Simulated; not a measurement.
# LuBi (Fm-3m): notebook

The runs below take LuBi through band structure, phonons, elastic constants, with PBEsol.

All numbers are computed with an electronic-structure code; they aren't measurements. Logs are shortened: lines on timing, memory, paths and dates and some standing lists are left out, and cuts for length are marked.

**1. The crystal as given**

It takes space group Fm-3m (No. 225, cubic). The conventional cell has a = 6.204 Å, b = 6.204 Å, c = 6.204 Å, α = 90.00°, β = 90.00°, γ = 90.00°. Bi (site symmetry m-3m) is surrounded by 6 Lu at 3.10 Å. Lu (site symmetry m-3m) has 6 Bi at 3.10 Å as nearest neighbours.

The cell comes from a database or a generator and needn't be the stable form of this composition.

**2. Band structure, PBEsol, spin-orbit coupling, no magnetisation**

input.yaml reads:

```yaml
crystal:
  lattice:
    - [0.0, 3.1019669897, 3.1019669897]
    - [3.1019669897, 0.0, 3.1019669897]
    - [3.1019669897, 3.1019669897, 0.0]
  atoms:
    - { symbol: Bi, position: [0.0, 0.0, 0.0] }
    - { symbol: Lu, position: [0.5, 0.5, 0.5] }
hamiltonian:
  xc: pbesol
  pseudopotentials: { kind: paw_fr }
magnetization:
  noncollinear: true
  spin_orbit: true
kpoints:
  mp_grid: { grid: [8, 8, 8] }
  band_path:
    path:
      - [[0.0, 0.0, 0.0], [0.5, 0.0, 0.5], [0.5, 0.25, 0.75], [0.375, 0.375, 0.75], [0.0, 0.0, 0.0], [0.5, 0.5, 0.5], [0.625, 0.25, 0.625], [0.5, 0.25, 0.75], [0.5, 0.5, 0.5], [0.375, 0.375, 0.75]]
      - [[0.625, 0.25, 0.625], [0.5, 0.0, 0.5]]
    npoints: 14
scf:
  occupations: { method: fermi_dirac, width: 0.05 }
  n_extra_bands: 6
output:
  forces: true
  stress: true
  eigenvalues: true
  fatbands: false
```

Potentials or basis: built-in PAW.

Command:

```bash
dft run input.yaml --threads 2 --pin off --max-ram 5632MiB --backend cpu --events-out ev --progress --plain --runs-dir out
```

What it wrote:

```text
Warning: RAYON_NUM_THREADS=2 ignored (pool sized by the plan → 2); use --threads N
scf.n_extra_bands = 6 over 40 filled bands (N_el = 40.0): the run solves 46 bands
Engine: dft, x86_64-unknown-linux-gnu
Pseudopotentials: kind: paw_fr
Pseudopotential: Bi, paw_fr, valence charge 15, recommended cutoff 420 eV (normal), Bi.paw#standard-fr
Pseudopotential: Lu, paw_fr, valence charge 25, recommended cutoff 420 eV (normal), Lu.paw#standard-fr
Functional definition: PBEsol
  exchange = pbesol_x
  correlation = pbesol_c
non-collinear run that drives no moment, with spin-orbit: no starting moment large enough to seed its density (crystal.atoms[].spin), no starting occupations that ask for one, no magnetisation constraint and no magnetic field, so the semilocal B_xc is pinned to zero
Crystal: 2 atoms, lattice volume = 59.695 Å³
Basis set: ecut = 420 eV, 1211 PW (Γ), exchange–correlation on 60×60×60 points (8 copies of the dense FFT grid, shifted against one another)
Bands: 46, of which v1, the nominal top of the filled ones, is band 40 counted from 1 (39 counted from 0)
Symmetry: 48 space group operations + 48 with time reversal
Magnetic group: BNS 225.117 (UNI 1619), of the structure as read, at distance tolerance 3.9e-5 Å
k-points: 29 of 512
Projection manifold: j_resolved (fully-relativistic pseudo-atomic orbitals)
Non-local potential: Bi, projectors of the file, l = 0: 2, l = 1: 4, l = 2: 4, l = 3: 4
Non-local potential: Lu, projectors of the file, l = 0: 3, l = 1: 4, l = 2: 4, l = 3: 6
PAW form: soft (Blöchl's): semilocal exchange-correlation on the pseudo side does not see the compensation charge
PAW frozen core: Bi, regenerated for the run's functional, and the local potential with it (the file was generated under x = pbe(κ = 0.804, μ = 0.2195149727645171), c = pbe(β = 0.06672455060314922))
PAW frozen core: Lu, regenerated for the run's functional, and the local potential with it (the file was generated under x = pbe(κ = 0.804, μ = 0.2195149727645171), c = pbe(β = 0.06672455060314922))
PAW one-centre angular grid: Bi, 590 points (default); XC on 64 Gauss nodes
PAW one-centre angular grid: Lu, 590 points (default); XC on 64 Gauss nodes
Initial density: superposition of atomic densities (chi_scale 0.1, normalization cell, long waves kept (reshape's long-wave potential 0.00 eV rms))
Initial wavefunctions: pseudopotential atomic-orbital guess
Functional: x = pbesol(κ = 0.804, μ = 0.12345679012345678), c = pbesol(β = 0.046)
SCF iter   1: F=—  HF=-26913.167734 eV  |F-HF|=—  |Δ(HF+E_count)|=         —  Δρ=4.58e-2  dr2=1.56e0  dr2_m=0.00e0 (ungated)  ethr=3.10e-3  |M|=0.00e0 ∫|m|=0.00e0 μB  |m|>n=0.0e0 m-floor=0.0e0 τ_xc=0.0e0  β_m=0.30  ⟨swp⟩=7.3  Hψ=3550  notcnv=0
preconditioner: auto → Kerker (q_TF=auto, 2.552 Å⁻¹)  [metal: Δε(μ)=0.115 eV  Ē_g=14.295 eV  σ=0.050 eV  W_gap=0.42  n_scr=14 (ndim 8)  ℏωp=28.8 eV  f_vac=0.000  D(μ)=0.55/eV (n_scr^D=0)]
spin=Noncollinear: Kerker preconditioning applied to the charge; magnetization (m_x, m_y, m_z) channels mix plain (no charge-response kernel on spin).
SCF iter   2: F=—  HF=-26912.857611 eV  |F-HF|=—  |Δ(HF+E_count)|=   3.10e-1  Δρ=3.05e-2  dr2=7.05e-1  dr2_m=0.00e0 (ungated)  ethr=3.10e-3  |M|=0.00e0 ∫|m|=0.00e0 μB  |m|>n=0.0e0 m-floor=0.0e0 τ_xc=0.0e0  β_m=0.51  ⟨swp⟩=3.7  Hψ=1313  notcnv=0  defer=18
preconditioner: auto → none  [insulator: Δε(μ)=0.151 eV  Ē_g=14.159 eV  σ=0.050 eV  W_gap=0.51  n_scr=14 (ndim 8)  ℏωp=28.8 eV  f_vac=0.000  D(μ)=0.47/eV (n_scr^D=0)  ε∞_Penn≈5.1]
SCF iter   3: F=—  HF=-26912.644005 eV  |F-HF|=—  |Δ(HF+E_count)|=   2.14e-1  Δρ=8.79e-3  dr2=3.25e-2  dr2_m=0.00e0 (ungated)  ethr=1.76e-3  |M|=0.00e0 ∫|m|=0.00e0 μB  |m|>n=0.0e0 m-floor=0.0e0 τ_xc=0.0e0  β_m=0.45  ⟨swp⟩=3.7  Hψ=1431  notcnv=0  defer=20
SCF iter   4: F=—  HF=-26912.622830 eV  |F-HF|=—  |Δ(HF+E_count)|=   2.12e-2  Δρ=3.74e-3  dr2=3.86e-3  dr2_m=0.00e0 (ungated)  ethr=8.11e-5  |M|=0.00e0 ∫|m|=0.00e0 μB  |m|>n=0.0e0 m-floor=0.0e0 τ_xc=0.0e0  β_m=0.68  ⟨swp⟩=3.2  Hψ=1927  notcnv=0  defer=22
SCF iter   5: F=—  HF=-26912.630285 eV  |F-HF|=—  |Δ(HF+E_count)|=   7.45e-3  Δρ=1.01e-3  dr2=5.63e-4  dr2_m=0.00e0 (ungated)  ethr=9.65e-6  |M|=0.00e0 ∫|m|=0.00e0 μB  |m|>n=0.0e0 m-floor=0.0e0 τ_xc=0.0e0  β_m=0.75  ⟨swp⟩=2.3  Hψ=1373  notcnv=0  defer=20
SCF iter   6: F=—  HF=-26912.630095 eV  |F-HF|=—  |Δ(HF+E_count)|=   1.90e-4  Δρ=1.68e-4  dr2=8.45e-6  dr2_m=0.00e0 (ungated)  ethr=1.41e-6  |M|=0.00e0 ∫|m|=0.00e0 μB  |m|>n=0.0e0 m-floor=0.0e0 τ_xc=0.0e0  β_m=0.73  ⟨swp⟩=3.2  Hψ=1576  notcnv=0  defer=20
SCF iter   7: F=—  HF=-26912.630080 eV  |F-HF|=—  |Δ(HF+E_count)|=   1.50e-5  Δρ=4.94e-5  dr2=7.85e-7  dr2_m=0.00e0 (ungated)  ethr=2.11e-8  |M|=0.00e0 ∫|m|=0.00e0 μB  |m|>n=0.0e0 m-floor=0.0e0 τ_xc=0.0e0  β_m=0.74  ⟨swp⟩=2.6  Hψ=1425  notcnv=0  defer=20
SCF iter   8: F=-26912.630079 eV  HF=-26912.630080 eV  |F-HF|=6.73e-9  |Δ(HF+E_count)|=   2.87e-7  Δρ=6.72e-6  dr2=9.18e-9  dr2_m=0.00e0 (ungated)  ethr=2.50e-10  |M|=0.00e0 ∫|m|=0.00e0 μB  |m|>n=0.0e0 m-floor=0.0e0 τ_xc=0.0e0  ⟨swp⟩=12.6  Hψ=4771  notcnv=0
SCF 1 converged in 8 iterations: F = -26912.630079 eV  dr2 = 9.18e-9
NSCF: frozen V_eff on 142 k-points
SCF converged after 8 iterations
Magnetization: |M| = 0.0000 μB,  M = (+0.0000, +0.0000, +0.0000) μB
Absolute magnetization: 0.0000 μB (∫|m|)
  site 0: m = (+0.0000, +0.0000, +0.0000) μB, |m| = 0.0000 μB  (R = 1.28 Å)
  site 1: m = (+0.0000, +0.0000, +0.0000) μB, |m| = 0.0000 μB  (R = 1.28 Å)
Free energy (F): -26912.630079 eV
Harris-Foulkes:  -26912.630080 eV  (|F-HF|=6.73e-9)
Internal energy: -26912.626647 eV  (E = F + TS)
E sigma→0 (E₀):  -26912.628363 eV
Entropy (-TS):   -0.003432 eV (-1.716 meV/atom)
Fermi energy:    12.738124 eV
--- Per-component energies (eV) ---
  E_band       = -109.411303
  E_kinetic    = 724.284824
  E_local      = -8601.853805  (includes V_loc(G=0)·N_el)
  E_nonlocal   = 1141.813205
  E_hartree    = 3483.582979
  E_xc         = -366.385915
  E_vxc        = -401.318698  (∫ρ·V_xc dr)
  E_paw        = -17824.148184  (= ΣΔE_a)
  E_vpaw       = 60.495704  (= ΣTr[D̂ρ^β])
  E_aug_tail   = -0.000370  (compensation charges beyond the density's cutoff)
  E_ewald      = -5471.218408
  E_core_change = 1.299026  (= ΣΔE_core)
  E_smearing   = -0.003432  (= −TS)
  E_closure    = 0.000000  (closes the sum)
  Σ components = -26912.630079   (vs F -26912.630079, Δ=0.00e0)
--- Forces (eV/Å), atoms counted from 1 ---
  atom   1  Bi     0.00000000    -0.00000000     0.00000000
  atom   2  Lu     0.00000000    -0.00000000     0.00000000
  max |Σ_I F_I| component: 2.88e-28 eV/Å
--- Stress (GPa, compression-positive) ---
       -2.413753      -0.000000       0.000000
       -0.000000      -2.413753      -0.000000
        0.000000      -0.000000      -2.413753
  P = ⅓ Tr σ = -2.4138 GPa (-24.138 kbar)
--- Band table (eV; the first three rows and the last of 29) ---
  k-point 0: bands = ["-44.2237", "-44.2237", "-19.9340", "-19.9340", "-13.0463", "-13.0463", "-13.0463", "-13.0463", "-11.0505", "-11.0505", "-11.0505", "-11.0505", "-8.0867", "-8.0867", "-8.0867", "-8.0867", "-8.0474", "-8.0474", "1.0165", "1.0165", "6.1739", "6.1739", "6.1739", "6.1739", "6.1785", "6.1785", "7.6521", "7.6521", "7.6976", "7.6976", "7.7006", "7.7006", "7.7006", "7.7006", "11.6293", "11.6293", "13.6437", "13.6437", "13.6437", "13.6437", "13.8728", "13.8728", "14.2541", "14.2541", "14.2541", "14.2541"]
  k-point 1: bands = ["-44.2235", "-44.2235", "-19.9355", "-19.9355", "-13.0558", "-13.0558", "-13.0525", "-13.0525", "-11.0466", "-11.0466", "-11.0451", "-11.0451", "-8.0843", "-8.0843", "-8.0810", "-8.0810", "-8.0452", "-8.0452", "1.1655", "1.1655", "6.1747", "6.1747", "6.1752", "6.1752", "6.1785", "6.1785", "7.6544", "7.6544", "7.6978", "7.6978", "7.7002", "7.7002", "7.7007", "7.7007", "10.8605", "10.8605", "12.3835", "12.3835", "12.9113", "12.9113", "13.8312", "13.8312", "14.0286", "14.0286", "14.0992", "14.0992"]
  k-point 2: bands = ["-44.2233", "-44.2233", "-19.9393", "-19.9393", "-13.0784", "-13.0784", "-13.0673", "-13.0673", "-11.0374", "-11.0374", "-11.0321", "-11.0321", "-8.0787", "-8.0787", "-8.0673", "-8.0673", "-8.0400", "-8.0400", "1.5685", "1.5685", "6.1778", "6.1778", "6.1785", "6.1785", "6.1786", "6.1786", "7.6589", "7.6589", "7.6973", "7.6973", "7.7014", "7.7014", "7.7021", "7.7021", "9.3923", "9.3923", "11.1837", "11.1837", "11.9429", "11.9429", "14.0082", "14.0082", "14.4649", "14.4649", "14.4860", "14.4860"]
  k-point 28: bands = ["-44.2226", "-44.2226", "-19.9454", "-19.9454", "-13.0917", "-13.0917", "-13.0862", "-13.0862", "-11.0419", "-11.0419", "-11.0280", "-11.0280", "-8.0776", "-8.0776", "-8.0646", "-8.0646", "-8.0304", "-8.0304", "2.3244", "2.3244", "6.1761", "6.1761", "6.1801", "6.1801", "6.1849", "6.1849", "7.6775", "7.6775", "7.6993", "7.6993", "7.7021", "7.7021", "7.7085", "7.7085", "9.0400", "9.0400", "9.9810", "9.9810", "10.1839", "10.1839", "14.5526", "14.5526", "14.9564", "14.9564", "15.0128", "15.0128"]
```

Run time: 39 s. Hardware: 2 threads of AMD EPYC 7R43 (Zen 3), shared host; peak memory 0.74 GiB.

Results:

* Free energy: -26912.6301 eV
* Pressure: -2.4 GPa
* Band gap on the k mesh: none (metal or under the smearing width)

Levels at the corners of the path, in eV from the Fermi level:
```csv
point,band 36,band 37,band 38,band 39,band 40,band 41,band 42,band 43,band 44,band 45
Γ,-1.11,0.91,0.91,0.91,0.91,1.13,1.13,1.52,1.52,1.52
X,-3.75,-1.83,-1.83,-0.58,-0.58,-0.47,-0.47,1.16,1.16,2.61
W,-3.70,-2.76,-2.76,-2.55,-2.55,1.81,1.81,2.22,2.22,2.27
K,-3.83,-3.09,-3.09,-1.57,-1.57,0.61,0.61,2.75,2.75,2.98
Γ,-1.11,0.91,0.91,0.91,0.91,1.13,1.13,1.52,1.52,1.52
L,-5.02,-2.44,-2.44,-1.63,-1.63,2.37,2.37,2.69,2.69,2.73
U,-3.83,-3.09,-3.09,-1.57,-1.57,0.61,0.61,2.75,2.75,2.98
W,-3.70,-2.76,-2.76,-2.55,-2.55,1.81,1.81,2.22,2.22,2.27
L,-5.02,-2.44,-2.44,-1.63,-1.63,2.37,2.37,2.69,2.69,2.73
K,-3.83,-3.09,-3.09,-1.57,-1.57,0.61,0.61,2.75,2.75,2.98
U,-3.83,-3.09,-3.09,-1.57,-1.57,0.61,0.61,2.75,2.75,2.98
X,-3.75,-1.83,-1.83,-0.58,-0.58,-0.47,-0.47,1.16,1.16,2.61
```

Caveat: the PAW data sets come from PBE, with cores solved anew for the run's functional, which leaves a small shift of forces and pressure.

(Part 1 of 2 ends here.)
